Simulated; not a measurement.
NbH: the effect of exact exchange

Crystal: NbH.

```xyz
2
Lattice="-1.6070 1.6070 1.9843 1.6070 -1.6070 1.9843 1.6070 1.6070 -1.9843" Properties=species:S:1:pos:R:3 pbc="T T T"
Nb    0.0000    0.0000    0.0000
H     0.0000    0.0000    1.9843
```

The cell comes from a database or a generator and needn't be the stable form of this composition.

Alike in all runs:

```yaml
Program: an electronic-structure code
Task: single point
Functional: HSE(alpha, omega)
Potentials_or_basis: all-electron PAW datasets made for the crystal
Cutoff: 340 eV (chosen from the basis error)
k_mesh: 6 × 6 × 6
Occupations: fermi-dirac, width 0.05 eV
Spin: no spin polarisation
```

| exact exchange | pressure (GPa) |
| --- | --- |
| 0.05 | -2.9 |
| 0.1 | ? |
| 0.15 | -4.8 |
| 0.2 | -5.7 |
| 0.25 | -6.6 |
| 0.3 | -7.5 |
| 0.4 | -9.1 |
| 0.5 | -10.5 |

Task: What does the run with exact exchange 0.1 give?

Result: Pressure -3.9 GPa.

Worked out: A parabola through the other rows of the pressure, of slope -19.4 GPa per unit of exact exchange there, gives -3.9 GPa, against the run's -3.9.

Caveats: all runs use coarse meshes; the k mesh is thin for a metal, which can move the energy by tens of meV per atom.

Time and hardware: 8 timed runs behind this (HSE(alpha single point; inputs of 2 atoms) took 2.7 to 5.5 min of wall time each (median 3.7 min), on one thread of Arm Neoverse V2. Launch command: `dft run input.yaml --threads 1 --pin off --max-ram 3072MiB --backend cpu --events-out ev --progress --plain --runs-dir out`. The hosts were shared with other jobs. The program was a development build.
